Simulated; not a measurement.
# NaHO: relaxation, part 2 of 2

Aim: for NaHO, relax the crystal.

DFT PBE+D3(BJ), scalar-relativistic, plane waves, PAW. The steps go on from the part before.

## 4. Relaxing cell and atoms

Input file input.yaml:

```yaml
crystal:
  lattice:
    - [3.3840516226, 0.0, -0.0763932539]
    - [0.0, 3.3779549114, 0.0]
    - [-1.4209472215, 0.0, 5.4386942579]
  atoms:
    - { symbol: Na, position: [0.6686069586, 0.75, 0.8153018203] }
    - { symbol: Na, position: [0.3313930414, 0.25, 0.1846981797] }
    - { symbol: H, position: [0.9729421377, 0.75, 0.4212447514] }
    - { symbol: H, position: [0.0270578623, 0.25, 0.5787552486] }
    - { symbol: O, position: [0.8509700883, 0.75, 0.2434931002] }
    - { symbol: O, position: [0.1490299117, 0.25, 0.7565068998] }
basis:
  ecutwfc: 420
kpoints:
  mp_grid: { grid: [6, 6, 4] }
hamiltonian:
  xc: pbe
  dispersion: d3bj
scf:
  occupations: { method: gaussian, width: 0.02 }
output:
  forces: true
  stress: true
  eigenvalues: true
relax:
  adjacent_minimum: "off"
  f_tol: 0.02
  max_steps: 70
  cell: { stress_tol: 0.1 }
```

Command:

```
dft run input.yaml --threads 2 --pin off --max-ram 5120MiB --backend cpu --events-out ev --progress --plain --runs-dir out
```

Log:

```text
Warning: RAYON_NUM_THREADS=2 ignored (pool sized by the plan → 2); use --threads N
Engine: dft, aarch64-unknown-linux-gnu
Pseudopotentials: kind: paw
Pseudopotential: Na, paw, valence charge 9, recommended cutoff 420 eV (normal), Na.paw
Pseudopotential: H, paw, valence charge 1, recommended cutoff 420 eV (normal), H.paw
Pseudopotential: O, paw, valence charge 6, recommended cutoff 420 eV (normal), O.paw
Functional definition: PBE
  parameter kappa = 0.804
  parameter beta = 0.06672455060314922
  exchange = pbe_x(kappa = kappa, mu = beta*pi^2/3)
  correlation = pbe_c(beta = beta)
Crystal: 6 atoms, lattice volume = 61.804 Å³
Basis set: ecut = 420 eV, 1213 PW (Γ), exchange–correlation on 48×48×80 points (8 copies of the dense FFT grid, shifted against one another)
Bands: 22, of which v1, the nominal top of the filled ones, is band 16 counted from 1 (15 counted from 0)
Symmetry: 4 space group operations
Space group: P21/m (ITA 11), of the structure as read, at distance tolerance 4.0e-5 Å
k-points: 56 of 144
Non-local potential: Na, projectors of the file, l = 0: 3, l = 1: 2, l = 2: 1
Non-local potential: H, projectors of the file, l = 0: 2, l = 1: 1
Non-local potential: O, projectors of the file, l = 0: 2, l = 1: 2, l = 2: 1
PAW form: soft (Blöchl's): semilocal exchange-correlation on the pseudo side does not see the compensation charge
PAW one-centre angular grid: Na, 110 points (default); XC on 64 Gauss nodes
PAW one-centre angular grid: H, 110 points (default); XC on 64 Gauss nodes
PAW one-centre angular grid: O, 110 points (default); XC on 64 Gauss nodes
Initial density: superposition of atomic densities (neutral atoms: chi_scale 0, normalization atom), corrected by the library's trained network
Initial wavefunctions: pseudopotential atomic-orbital guess
Functional: x = pbe(κ = 0.804, μ = 0.2195149727645171), c = pbe(β = 0.06672455060314922)
SCF iter   1: F=—  HF=-4143.204848 eV  |F-HF|=—  |Δ(HF+E_count)|=         —  Δρ=1.79e-3  dr2=1.23e-3  ethr=1.77e-3  ⟨swp⟩=6.1  Hψ=5379  notcnv=0
preconditioner: auto → none  [insulator: Δε(μ)=3.184 eV  Ē_g=21.915 eV  σ=0.020 eV  W_gap=1.00  n_scr=14 (ndim 8)  ℏωp=25.0 eV  f_vac=0.093  D(μ)=0.00/eV (n_scr^D=0)  ε∞_Penn≈2.3]
SCF iter   2: F=—  HF=-4143.205154 eV  |F-HF|=—  |Δ(HF+E_count)|=   3.06e-4  Δρ=8.64e-4  dr2=2.75e-4  ethr=3.83e-6  ⟨swp⟩=2.8  Hψ=2899  notcnv=0  defer=82
SCF iter   3: F=—  HF=-4143.204980 eV  |F-HF|=—  |Δ(HF+E_count)|=   1.74e-4  Δρ=4.88e-4  dr2=8.00e-5  ethr=8.58e-7  ⟨swp⟩=2.1  Hψ=1577  notcnv=0  defer=82
SCF iter   4: F=—  HF=-4143.205086 eV  |F-HF|=—  |Δ(HF+E_count)|=   1.06e-4  Δρ=1.29e-4  dr2=5.50e-6  ethr=2.50e-7  ⟨swp⟩=2.0  Hψ=1606  notcnv=0  defer=82
SCF iter   5: F=—  HF=-4143.205089 eV  |F-HF|=—  |Δ(HF+E_count)|=   2.68e-6  Δρ=3.55e-5  dr2=2.65e-7  ethr=1.72e-8  ⟨swp⟩=2.1  Hψ=1552  notcnv=0  defer=82
SCF iter   6: F=-4143.205089 eV  HF=-4143.205089 eV  |F-HF|=8.48e-9  |Δ(HF+E_count)|=   2.95e-7  Δρ=8.63e-6  dr2=1.75e-8  ethr=3.13e-10  ⟨swp⟩=7.8  Hψ=5593  notcnv=0
SCF 1 converged in 6 iterations: F = -4143.205089 eV  dr2 = 1.75e-8
relax step   1: F+E_penalty+E_count = -4143.20508945 eV  Δ(F+E_penalty+E_count) = +0.000e0 eV  max|allowed force component| = 2.319e-2 eV/Å  Δτ_max = 0.0000 Å  P = -0.032 GPa  Ω = 61.804 Å³  (6 SCF iters, dr2 threshold 1.00e-7 eV, accepted)
Crystal: 6 atoms, lattice volume = 61.876 Å³
Initial density: handed on by an earlier stage of this run
Initial wavefunctions: those handed on with the density
iter 1 solved again at ethr=7.47e-7 eV; its pass at ethr=3.10e-3 eV (dr2=2.39e-4 eV) is discarded
SCF iter   1: F=—  HF=-4143.204888 eV  |F-HF|=—  |Δ(HF+E_count)|=         —  Δρ=1.00e-3  dr2=2.32e-4  ethr=7.47e-7  ⟨swp⟩=3.0  Hψ=6626  notcnv=0
preconditioner: auto → none  [insulator: Δε(μ)=3.174 eV  Ē_g=21.911 eV  σ=0.020 eV  W_gap=1.00  n_scr=14 (ndim 8)  ℏωp=25.0 eV  f_vac=0.091  D(μ)=0.00/eV (n_scr^D=0)  ε∞_Penn≈2.3]
SCF iter   2: F=—  HF=-4143.204854 eV  |F-HF|=—  |Δ(HF+E_count)|=   3.48e-5  Δρ=4.72e-4  dr2=4.32e-5  ethr=7.24e-7  ⟨swp⟩=2.5  Hψ=1880  notcnv=0
SCF iter   3: F=—  HF=-4143.204985 eV  |F-HF|=—  |Δ(HF+E_count)|=   1.31e-4  Δρ=2.31e-4  dr2=1.62e-5  ethr=1.35e-7  ⟨swp⟩=2.1  Hψ=1991  notcnv=0
SCF iter   4: F=—  HF=-4143.204983 eV  |F-HF|=—  |Δ(HF+E_count)|=   1.86e-6  Δρ=5.34e-5  dr2=6.77e-7  ethr=5.06e-8  ⟨swp⟩=2.0  Hψ=1623  notcnv=0
SCF iter   5: F=-4143.204983 eV  HF=-4143.204983 eV  |F-HF|=2.04e-8  |Δ(HF+E_count)|=   1.24e-7  Δρ=1.16e-5  dr2=3.04e-8  ethr=3.61e-10  ⟨swp⟩=5.6  Hψ=5085  notcnv=0
SCF 2 converged in 5 iterations: F = -4143.204983 eV  dr2 = 3.04e-8
relax step   2: F+E_penalty+E_count = -4143.20498326 eV  Δ(F+E_penalty+E_count) = +1.062e-4 eV  max|allowed force component| = 7.599e-3 eV/Å  Δτ_max = 0.0046 Å  P = -0.029 GPa  Ω = 61.876 Å³  energy of the carried Pulay correction = -2.219e-4 eV  (5 SCF iters, dr2 threshold 1.16e-7 eV, accepted)
Crystal: 6 atoms, lattice volume = 61.871 Å³
iter 1 solved again at ethr=1.52e-7 eV; its pass at ethr=3.10e-3 eV (dr2=4.86e-5 eV) is discarded
SCF iter   1: F=—  HF=-4143.204936 eV  |F-HF|=—  |Δ(HF+E_count)|=         —  Δρ=4.52e-4  dr2=5.42e-5  ethr=1.52e-7  ⟨swp⟩=2.1  Hψ=6381  notcnv=0
preconditioner: auto → none  [insulator: Δε(μ)=3.173 eV  Ē_g=21.912 eV  σ=0.020 eV  W_gap=1.00  n_scr=14 (ndim 8)  ℏωp=25.0 eV  f_vac=0.091  D(μ)=0.00/eV (n_scr^D=0)  ε∞_Penn≈2.3]
SCF iter   2: F=—  HF=-4143.205071 eV  |F-HF|=—  |Δ(HF+E_count)|=   1.35e-4  Δρ=2.11e-4  dr2=8.87e-6  ethr=1.52e-7  ⟨swp⟩=2.1  Hψ=2001  notcnv=0
SCF iter   3: F=—  HF=-4143.205071 eV  |F-HF|=—  |Δ(HF+E_count)|=   1.60e-7  Δρ=9.34e-5  dr2=2.59e-6  ethr=2.77e-8  ⟨swp⟩=2.0  Hψ=1622  notcnv=0
SCF iter   4: F=—  HF=-4143.205071 eV  |F-HF|=—  |Δ(HF+E_count)|=   2.21e-7  Δρ=2.77e-5  dr2=2.82e-7  ethr=8.09e-9  ⟨swp⟩=2.0  Hψ=1653  notcnv=0
SCF iter   5: F=-4143.205071 eV  HF=-4143.205071 eV  |F-HF|=2.01e-9  |Δ(HF+E_count)|=   4.25e-8  Δρ=5.69e-6  dr2=6.94e-9  ethr=1.62e-10  ⟨swp⟩=5.2  Hψ=4390  notcnv=0
SCF 3 converged in 5 iterations: F = -4143.205071 eV  dr2 = 6.94e-9
relax step   3: F+E_penalty+E_count = -4143.20507082 eV  Δ(F+E_penalty+E_count) = -8.756e-5 eV  max|allowed force component| = 8.372e-3 eV/Å  Δτ_max = 0.0025 Å  P = -0.007 GPa  Ω = 61.871 Å³  energy of the carried Pulay correction = -2.084e-4 eV  (5 SCF iters, dr2 threshold 5.18e-8 eV, accepted)
[... from here on, the SCF cycles and remarks between the steps are left out ...]
relax step   4: F+E_penalty+E_count = -4143.20524767 eV  Δ(F+E_penalty+E_count) = -1.768e-4 eV  max|allowed force component| = 8.366e-3 eV/Å  Δτ_max = 0.0000 Å  P = -0.002 GPa  Ω = 61.871 Å³  stress off target by 1.00e-1 GPa  SCF on the basis re-selected at this cell (its energy is not comparable with the rows above)  (6 SCF iters)
relax step   5: F+E_penalty+E_count = -4143.20558244 eV  Δ(F+E_penalty+E_count) = -3.348e-4 eV  max|allowed force component| = 1.263e-2 eV/Å  Δτ_max = 0.0064 Å  P = +0.018 GPa  Ω = 61.790 Å³  energy of the carried Pulay correction = +1.545e-4 eV  (5 SCF iters, dr2 threshold 2.51e-8 eV, accepted)
relax step   6: F+E_penalty+E_count = -4143.20589504 eV  Δ(F+E_penalty+E_count) = -3.126e-4 eV  max|allowed force component| = 1.019e-2 eV/Å  Δτ_max = 0.0065 Å  P = +0.021 GPa  Ω = 61.716 Å³  energy of the carried Pulay correction = +3.282e-4 eV  (6 SCF iters, dr2 threshold 2.55e-8 eV, accepted)
relax step   7: F+E_penalty+E_count = -4143.20631152 eV  Δ(F+E_penalty+E_count) = -4.165e-4 eV  max|allowed force component| = 2.651e-1 eV/Å  Δτ_max = 0.0512 Å  P = -0.387 GPa  Ω = 61.235 Å³  energy of the carried Pulay correction = +1.513e-3 eV  (6 SCF iters, dr2 threshold 6.35e-8 eV, rejected (line search))
relax step   8: F+E_penalty+E_count = -4143.20743008 eV  Δ(F+E_penalty+E_count) = -1.535e-3 eV  max|allowed force component| = 1.030e-2 eV/Å  Δτ_max = 0.0315 Å  P = -0.005 GPa  Ω = 61.475 Å³  energy of the carried Pulay correction = +1.005e-3 eV  (8 SCF iters, accepted)
relax step   9: F+E_penalty+E_count = -4143.18401110 eV  Δ(F+E_penalty+E_count) = +2.342e-2 eV  max|allowed force component| = 9.881e-1 eV/Å  Δτ_max = 0.0976 Å  P = -1.683 GPa  Ω = 60.798 Å³  energy of the carried Pulay correction = +2.853e-3 eV  (8 SCF iters, rejected (line search))
relax step  10: F+E_penalty+E_count = -4143.20099194 eV  Δ(F+E_penalty+E_count) = +6.438e-3 eV  max|allowed force component| = 1.232e-1 eV/Å  Δτ_max = 0.0343 Å  P = +0.225 GPa  Ω = 61.627 Å³  energy of the carried Pulay correction = +6.029e-4 eV  (8 SCF iters, rejected (line search))
relax step  11: F+E_penalty+E_count = -4143.20770798 eV  Δ(F+E_penalty+E_count) = -2.779e-4 eV  max|allowed force component| = 7.186e-3 eV/Å  Δτ_max = 0.0068 Å  P = +0.009 GPa  Ω = 61.443 Å³  energy of the carried Pulay correction = +1.111e-3 eV  (8 SCF iters, accepted)
relax step  12: F+E_penalty+E_count = -4143.20832392 eV  Δ(F+E_penalty+E_count) = -6.159e-4 eV  max|allowed force component| = 1.705e-2 eV/Å  Δτ_max = 0.0171 Å  P = -0.004 GPa  Ω = 61.346 Å³  energy of the carried Pulay correction = +1.413e-3 eV  (8 SCF iters, accepted)
relax step  13: F+E_penalty+E_count = -4143.20907341 eV  Δ(F+E_penalty+E_count) = -7.495e-4 eV  max|allowed force component| = 1.169e-1 eV/Å  Δτ_max = 0.0287 Å  P = -0.181 GPa  Ω = 61.138 Å³  energy of the carried Pulay correction = +2.008e-3 eV  (8 SCF iters, accepted)
relax step  14: F+E_penalty+E_count = -4143.21057643 eV  Δ(F+E_penalty+E_count) = -1.503e-3 eV  max|allowed force component| = 4.264e-3 eV/Å  Δτ_max = 0.0190 Å  P = -0.004 GPa  Ω = 60.805 Å³  energy of the carried Pulay correction = +2.750e-3 eV  (5 SCF iters, dr2 threshold 6.00e-7 eV, accepted)
relax step  15: F+E_penalty+E_count = -4143.20872115 eV  Δ(F+E_penalty+E_count) = +1.855e-3 eV  max|allowed force component| = 3.953e-3 eV/Å  Δτ_max = 0.0000 Å  P = -0.008 GPa  Ω = 60.805 Å³  stress off target by 1.21e-1 GPa  SCF on the basis re-selected at this cell (its energy is not comparable with the rows above)  (6 SCF iters)
relax step  16: F+E_penalty+E_count = -4143.20763245 eV  Δ(F+E_penalty+E_count) = +1.089e-3 eV  max|allowed force component| = 3.447e-1 eV/Å  Δτ_max = 0.0510 Å  P = -0.616 GPa  Ω = 60.273 Å³  energy of the carried Pulay correction = +1.670e-3 eV  (6 SCF iters, dr2 threshold 3.66e-8 eV, rejected (line search))
relax step  17: F+E_penalty+E_count = -4143.21007267 eV  Δ(F+E_penalty+E_count) = -1.352e-3 eV  max|allowed force component| = 3.702e-3 eV/Å  Δτ_max = 0.0208 Å  P = +0.025 GPa  Ω = 60.538 Å³  energy of the carried Pulay correction = +8.586e-4 eV  (8 SCF iters, accepted)
iter 1 solved again at ethr=9.83e-8 eV; its pass at ethr=3.10e-3 eV (dr2=3.15e-5 eV) is discarded
SCF iter   1: F=—  HF=-4143.209194 eV  |F-HF|=—  |Δ(HF+E_count)|=         —  Δρ=1.41e-4  dr2=5.78e-7  ethr=9.83e-8  ⟨swp⟩=3.9  Hψ=8926  notcnv=0
preconditioner: auto → none  [insulator: Δε(μ)=3.335 eV  Ē_g=22.034 eV  σ=0.020 eV  W_gap=1.00  n_scr=14 (ndim 8)  ℏωp=25.3 eV  f_vac=0.071  D(μ)=0.00/eV (n_scr^D=0)  ε∞_Penn≈2.3]
SCF iter   2: F=—  HF=-4143.209267 eV  |F-HF|=—  |Δ(HF+E_count)|=   7.27e-5  Δρ=7.05e-5  dr2=2.02e-7  ethr=1.80e-9  ⟨swp⟩=2.2  Hψ=2159  notcnv=0
SCF iter   3: F=—  HF=-4143.209316 eV  |F-HF|=—  |Δ(HF+E_count)|=   4.90e-5  Δρ=3.18e-5  dr2=4.70e-8  ethr=6.33e-10  ⟨swp⟩=2.6  Hψ=1848  notcnv=0
SCF iter   4: F=—  HF=-4143.209328 eV  |F-HF|=—  |Δ(HF+E_count)|=   1.18e-5  Δρ=5.10e-6  dr2=8.60e-9  ethr=1.47e-10  ⟨swp⟩=2.0  Hψ=1680  notcnv=0
SCF iter   5: F=—  HF=-4143.209328 eV  |F-HF|=—  |Δ(HF+E_count)|=   1.44e-7  Δρ=1.23e-6  dr2=3.99e-10  ethr=2.69e-11  ⟨swp⟩=2.0  Hψ=1571  notcnv=0
SCF iter   6: F=-4143.209328 eV  HF=-4143.209328 eV  |F-HF|=1.84e-10  |Δ(HF+E_count)|=   7.05e-9  Δρ=2.52e-7  dr2=1.22e-11  ethr=1.00e-12  ⟨swp⟩=4.1  Hψ=4014  notcnv=0
SCF 18 converged in 6 iterations: F = -4143.209328 eV  dr2 = 1.22e-11
relax step  18: F+E_penalty+E_count = -4143.20932798 eV  Δ(F+E_penalty+E_count) = +7.447e-4 eV  max|allowed force component| = 3.700e-3 eV/Å  Δτ_max = 0.0000 Å  P = +0.018 GPa  Ω = 60.538 Å³  stress off target by 6.93e-2 GPa  SCF on the basis re-selected at this cell (its energy is not comparable with the rows above)  (6 SCF iters)
basis re-selected at this cell: Δ(F+E_penalty+E_count) = +7.447e-4 eV, ΔP = -0.007 GPa vs the last step (what re-selecting the basis moved, of the pressure what is left beyond the Pulay correction that the steps carried, after the strain that the cell walked since its last selection, with what the two solves' SCF thresholds leave and, on support functions, any second-order correction that the steps lacked; it is no measure of the basis error at this ecutwfc). This SCF's stress stands 6.93e-2 GPa from its target on what of the cell is left free (relax.cell.stress_tol is 1.00e-1 GPa) and its largest allowed force component is 3.70e-3 eV/Å (relax.f_tol is 2.00e-2 eV/Å): within both
SCF converged after 6 iterations
Free energy (F): -4143.209328 eV
Harris-Foulkes:  -4143.209328 eV  (|F-HF|=1.84e-10)
Internal energy: -4143.209328 eV  (E = F + TS)
E sigma→0 (E₀):  -4143.209328 eV
Fermi energy:    3.963773 eV
--- Per-component energies (eV) ---
  E_band       = -468.388555
  E_kinetic    = 623.452467
  E_local      = -3220.040727  (includes V_loc(G=0)·N_el)
  E_nonlocal   = 330.326976
  E_hartree    = 1132.389369
  E_xc         = -245.694717
  E_vxc        = -314.450633  (∫ρ·V_xc dr)
  E_paw        = -843.825284  (= ΣΔE_a)
  E_vpaw       = -152.457701  (= ΣTr[D̂ρ^β])
  E_aug_tail   = 0.002292  (compensation charges beyond the density's cutoff)
  E_ewald      = -1918.978187
  E_disp       = -0.841517  (pairwise vdW)
  E_smearing   = -0.000000  (= −TS)
  E_closure    = -0.000000  (closes the sum)
  Σ components = -4143.209328   (vs F -4143.209328, Δ=0.00e0)
--- Forces (eV/Å), atoms counted from 1 ---
  atom   1  Na     0.00369993     0.00000000     0.00080623
  atom   2  Na    -0.00369993    -0.00000000    -0.00080623
  atom   3  H      0.00264382    -0.00000000    -0.00206034
  atom   4  H     -0.00264382     0.00000000     0.00206034
  atom   5  O     -0.00231058     0.00000000    -0.00029598
  atom   6  O      0.00231058    -0.00000000     0.00029598
  max |Σ_I F_I| component: 4.34e-19 eV/Å
--- Stress (GPa, compression-positive) ---
        0.021186       0.000000       0.045622
        0.000000       0.069293       0.000000
        0.045621       0.000000      -0.037077
  P = ⅓ Tr σ = 0.0178 GPa (0.178 kbar)
--- Band table (eV; the first three rows and the last of 56) ---
  k-point 0: bands = ["-46.8193", "-46.8042", "-18.8452", "-18.7673", "-18.7208", "-18.7159", "-18.6701", "-18.6693", "-15.1800", "-14.5167", "-3.0385", "-1.3418", "1.6989", "1.9434", "2.0213", "2.2963", "5.6313", "11.2077", "11.6141", "12.6891", "14.2657", "16.5270"]
  k-point 1: bands = ["-46.8189", "-46.8046", "-18.8395", "-18.7821", "-18.7192", "-18.7164", "-18.6710", "-18.6697", "-15.1218", "-14.5620", "-2.8722", "-1.6280", "1.7597", "1.8505", "2.0580", "2.2226", "6.2204", "10.0509", "11.9325", "13.4205", "14.3587", "15.7554"]
  k-point 2: bands = ["-46.8185", "-46.8050", "-18.8281", "-18.8025", "-18.7173", "-18.7169", "-18.6728", "-18.6693", "-15.0518", "-14.6193", "-2.5763", "-2.0383", "1.7851", "1.8493", "2.0791", "2.1195", "7.0703", "8.9627", "12.3694", "13.2340", "15.0958", "15.2676"]
  k-point 55: bands = ["-46.8065", "-46.8065", "-18.8018", "-18.8018", "-18.7722", "-18.7722", "-18.7091", "-18.7091", "-14.6460", "-14.6460", "-2.1947", "-2.1947", "0.9114", "0.9114", "1.3279", "1.3279", "10.8787", "10.8787", "12.0363", "12.0363", "12.7159", "12.7159"]
--- Relaxed structure (15 steps of the walk, 11 accepted, 3 SCFs on fresh bases) ---
  F+E_penalty+E_count = -4143.20932798 eV   max|allowed force component| = 3.700e-3 eV/Å   (the final SCF, on the basis selected at the relaxed cell)
  cell:  # Å, volume = 60.5379 Å³
    - [3.375463453167593, -1.856041935431765e-17, 0.007195443787944997]
    - [-1.8031935365455367e-17, 3.4172627459296705, 2.1929417820928193e-17]
    - [-1.2873618834239184, 4.2892765308561674e-17, 5.245522416039472]
  atoms:
    - { symbol: Na, position: [0.6847902321649906, 0.75, 0.8094135850330036] }
    - { symbol: Na, position: [0.3152097678350092, 0.25, 0.19058641496699635] }
    - { symbol: H, position: [0.992203570302237, 0.75, 0.42017920111042645] }
    - { symbol: H, position: [0.00779642969776273, 0.25, 0.5798207988895736] }
    - { symbol: O, position: [0.8146852934199106, 0.75, 0.2502327847568026] }
    - { symbol: O, position: [0.18531470658008944, 0.25, 0.7497672152431976] }
```

Wall time 31 s (2 threads of Arm Neoverse V2, shared host); peak memory 0.35 GiB.

Step by step:

| step | E - E(step 1) (eV/cell) | largest force component (eV/Å) | pressure (GPa) | volume (Å³) |
| --- | --- | --- | --- | --- |
| 1 | 0.0000 | 0.0232 | -0.03 | 61.80 |
| 2 | 0.0001 | 0.0076 | -0.03 | 61.88 |
| 3 | 0.0000 | 0.0084 | -0.01 | 61.87 |
| 4 | -0.0002 | 0.0084 | 0.00 | 61.87 |
| 5 | -0.0005 | 0.0126 | 0.02 | 61.79 |
| 6 | -0.0008 | 0.0102 | 0.02 | 61.72 |
| 7 | -0.0012 | 0.2651 | -0.39 | 61.23 |
| 8 | -0.0023 | 0.0103 | -0.01 | 61.48 |
| 9 | 0.0211 | 0.9881 | -1.68 | 60.80 |
| 10 | 0.0041 | 0.1232 | 0.22 | 61.63 |
| 11 | -0.0026 | 0.0072 | 0.01 | 61.44 |
| 12 | -0.0032 | 0.0170 | 0.00 | 61.35 |
| 13 | -0.0040 | 0.1169 | -0.18 | 61.14 |
| 14 | -0.0055 | 0.0043 | 0.00 | 60.80 |
| 15 | -0.0036 | 0.0040 | -0.01 | 60.80 |
| 16 | -0.0025 | 0.3447 | -0.62 | 60.27 |
| 17 | -0.0050 | 0.0037 | 0.03 | 60.54 |
| 18 | -0.0042 | 0.0037 | 0.02 | 60.54 |

Step 1 is the start. Steps 4, 15, 18 each repeat the geometry before them on a plane-wave basis chosen anew, so the energy can jump there without any move. Steps 7, 9, 10, 16 were tried and not accepted.

|  | before | after | change |
| --- | --- | --- | --- |
| a (Å) | 3.385 | 3.375 | -0.3 % |
| b (Å) | 3.378 | 3.417 | +1.2 % |
| c (Å) | 5.621 | 5.401 | -3.9 % |
| β (°) | 105.94 | 103.67 | -2.1 % |
| volume (Å³/atom) | 10.30 | 10.09 | -2.0 % |
| shortest distance (Å) | 0.971 | 0.970 | 0.0 % |
| space group (0.01 Å) | P2_1/m | P2_1/m | same |

The run keeps the 4 symmetry operations of the start, so it could not have lowered the symmetry.

## 5. Outcome

This closing draws on all 2 parts. Changes of volume or cell count from the first structure of part 1.

| quantity | value |
| --- | --- |
| relaxed cell | a = 3.375 Å, b = 3.417 Å, c = 5.401 Å, α = 90.00°, β = 103.67°, γ = 90.00° |
| space group (0.01 Å) | P2_1/m (No. 11) |
| volume | 10.09 Å³/atom |

**Reading.** Relaxation lowered the volume by 8.1 %. The shape changed too: the edges of the input's cell moved by +0.9, -0.8, -7.8 %.
